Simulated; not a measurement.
# SiC (P6_3mc): calculation of the dielectric tensor and Born charges from a Python script

The task is a calculation of the dielectric tensor and Born charges, for SiC (P6_3mc).

Program: the Python package of the program. Level of theory: DFT LDA, plane waves, PAW. These are calculated values, not measurements.

## 1. The structure

Symmetry: P6_3mc, No. 186, hexagonal system. Conventional cell: a = 3.076 Å, b = 3.076 Å, c = 5.048 Å, α = 90.00°, β = 90.00°, γ = 120.00°. Around Si (site symmetry 3m) lie 4 C at 1.87 to 1.94 Å. Around C (site symmetry 3m) lie 4 Si at 1.87 to 1.94 Å.

sic.xyz, read by the script:

```xyz
4
Lattice="3.076 0.0 0.0 -1.538 2.66389414 0.0 0.0 0.0 5.048" Properties=species:S:1:pos:R:3 pbc="T T T"
Si   -0.00000000    1.77592943    0.00000000
Si    1.53800000    0.88796471    2.52400000
C    -0.00000000    1.77592943    1.94348000
C     1.53800000    0.88796471    4.46748000
```

## 2. Script

Contents of eps_sic.py:

```python
# -*- coding: utf-8 -*-
"""High-frequency dielectric tensor and Born charges of SiC."""

import warnings

import dft as az
import numpy as np

CUTOFF = 470
K_DENSITY = 2.9
XC = "lda"
SMEARING = "fixed"

warnings.simplefilter("ignore", az.DeckWarning)

system = az.Crystal.from_extxyz("sic.xyz")

# an insulator: whole occupations
base = (
    system.calculation()
    .basis(CUTOFF)
    .kpoints(density=K_DENSITY)
    .functional(XC)
    .occupations(SMEARING)
    .dielectric()
)
result = base.run(threads=1, backend="cpu")
response = result.dielectric
eps = np.asarray(response.eps_inf)

values = np.linalg.eigvalsh(eps)
print("principal values of eps_inf:", np.round(values, 3))
print("refractive indices:", np.round(np.sqrt(values), 3))
for index, (site, z) in enumerate(zip(result.lattice.sites, response.zstar_e)):
    print("Born charge tensor of", site.symbol, index)
    print(np.round(z, 3) + 0.0)
print(f"charge neutrality missed by {response.zstar_sum_residual_pre_e:.4f} e before the sum rule")
```

## 3. The input behind the calls

The package turns the script's settings into the engine's input:

```yaml
crystal:
  lattice:
    - [3.076, 0.0, 0.0]
    - [-1.538, 2.66389414, 0.0]
    - [0.0, 0.0, 5.048]
  atoms:
    - { symbol: Si, position: [0.3333333339589838, 0.6666666679179676, 0.0] }
    - { symbol: Si, position: [0.6666666660410162, 0.33333333208203236, 0.5] }
    - { symbol: C, position: [0.3333333339589838, 0.6666666679179676, 0.385] }
    - { symbol: C, position: [0.6666666660410162, 0.33333333208203236, 0.885] }
basis:
  ecutwfc: 470.0
kpoints:
  mp_grid:
    kspacing: 0.3448275862068966
hamiltonian:
  xc: lda
scf:
  occupations:
    method: fixed
dielectric: {}
```

## 4. The run

The run is started by

```console
$ python eps_sic.py
```

Q: Predict the main results. Wanted: free energy; gap on the mesh; electronic dielectric constant; largest mean Born charge.

**Answer**, as computed:

```
                      quantity                              value
                   free energy  -1704.3521 eV (-426.0880 eV/atom)
               gap on the mesh                            2.53 eV
electronic dielectric constant                       6.89 to 7.46
      largest mean Born charge                      +2.76 e on Si
```

The mean electronic dielectric constant of 7.08 means a refractive index near 2.66 below the gap, with birefringence. The ions' share of the static constant isn't in it. On the mesh the gap is 2.53 eV; the true edges may lie between its points. Against the measured gap of SiC, 3.33 eV (quoted in “Silicon carbide diodes for neutron detection”, 2020, arxiv:2009.14696), the calculated 2.53 eV is off by -24.1 %. 3 values of this kind are on record in papers (3.02 to 3.33 eV); this one was drawn at random among those near their median. The measured c of this compound is far from this cell's, so the row may belong to another stacking. Semilocal functionals underestimate gaps, which is the main cause of such a shortfall; excitons and temperature, left out, lower measured gaps and so can't explain it. The Fermi level of a run with fixed occupations marks the highest occupied state on its mesh, not mid-gap. Averages over directions belong to no single polarisation, least of all in layered crystals. This is the electronic (clamped-ion) response; a semilocal gap that is too small tends to raise it. The typed mesh is that of the SCF; the response is solved on denser meshes that the run picks.

**Sources of the measured values.**

The hexagonal space group P6₃mc covers several stackings of SiC, so each value below belongs to the polytype named.

For 6H at 292 K, polarised infrared reflectance puts the E1(TO) mode at 797.5 cm⁻¹ and the LO mode for E ⊥ c at a wavelength of 10.26 µm [2]. The TO value is a one-oscillator fit to a gray crystal, with reflectance scaled to a 97% maximum; the colour is linked to impurities that should not affect the main band [2].

For E ∥ c, A1(TO) is fitted at 787.8 cm⁻¹; its position is hard to constrain but clearly below that for E ⊥ c [2]. The corresponding A1(LO) is 966.9 cm⁻¹ with one oscillator and 968.9 cm⁻¹ with four [2]. Compiled 6H dielectric constants along c are 10.03 (static) and 6.70 (high-frequency) [3]. Their ratio, about 1.5, matches the squared LO/TO frequency ratio; this is a consistency check rather than independent support, since static constants of SiC are commonly derived from phonon frequencies by this very relation.

The four-oscillator fit adds weak features at 836.0 (broad), 883.7 and 888.5 cm⁻¹; the source suggests that impurities are connected with the strength of the folded modes [2]. A synthetic moissanite gem shows a further weak mode at 970.0 cm⁻¹ for E ⊥ c, which the source finds consistent with zone folding [2].

Hard X-ray photoemission from n-type 4H wafers, through about 10 nm of annealed SiO₂ on the Si face, gives C 1s at 282.7 eV, alike for four annealing atmospheres [6]. For the N₂-annealed sample, Si 1s lies at 1840.5 ± 0.1 eV, and Si 2s at 151.8 and 151.9 ± 0.1 eV with 6 and 4 keV photons [6]. These energies depend on the Fermi level, so splittings compare better with theory than absolute positions.

Compiled 6H bond lengths are 1.886 Å (three bonds) and 1.894 Å (along the stacking axis) [7]. Compiled cyclotron-resonance masses for 6H are 0.66 ± 0.02 (perpendicular) and 1.85 ± 0.03 m₀ (parallel) for holes, and 0.48 ± 0.02 m₀ for electrons (perpendicular) [8].

The compiled 6H indirect gap, 3.02 eV, is labelled room temperature [4] but matches the known low-temperature excitonic gap. Zero-point motion and exciton binding both place such an edge below a static quasiparticle gap.

Raman lines of a natural 6H grain from siliceous breccia include A1(LO) at 963.0 ± 0.3 cm⁻¹, below both infrared results, and E2(TO) at 762.0 and 783.0 ± 0.3 cm⁻¹ [1]. The E2 lines are unusual, lying some 5 cm⁻¹ below their customary positions.

Several compiled values are doubtful. The 4H c axis of 10.053 Å [3] is roughly 0.3% short. The 6H expansion along a, 4.3 × 10⁻⁶ /K [5], is too high for room temperature, where about 3 × 10⁻⁶ /K is usual. The 4H exciton binding energy of 35 meV [9] compares with a usual 20 meV. The 6H "optical phonon energy" of 0.104 eV [10] falls between the zone-centre TO and LO energies and represents neither.

Sources

[1] "Insight into the structural, elastic and electronic properties of a new orthorhombic 6O-SiC polytype" (2020, doi:10.1038/s41598-020-64415-4)
[2] "Optical properties of silicon carbide for astrophysical applications I. New laboratory infrared reflectance spectra and optical constants" (2008, arXiv:0803.1210)
[3] a printed reference work, on basic parameters of silicon carbide polytypes
[4] a printed reference work, on semiconductor band gaps, excitons and lattice parameters
[5] a printed reference work, on material properties of III-nitride semiconductors and SiC
[6] "Effects of nitridation on SiC/SiO$_2$ structures studied by hard X-ray photoelectron spectroscopy" (2019, arXiv:1912.06592)
[7] a printed reference work, on structural, mechanical and thermal properties of silicon carbide polytypes
[8] a printed reference work, on effective masses and transport in group IV semiconductors
[9] a printed reference work, on zinc oxide ultraviolet photodetectors and wide-gap semiconductors
[10] a printed reference work, on MESFET devices and semiconductor material properties

“Silicon carbide diodes for neutron detection”, 2020, arxiv:2009.14696 quotes, for a bulk crystal of SiC: band gap 3.33 eV.

Time and hardware: two timed runs behind this (inputs of 4 atoms) needed 40 s of wall time each, on one thread of Arm Neoverse V1. The hosts were shared with other jobs. The program was a development build.
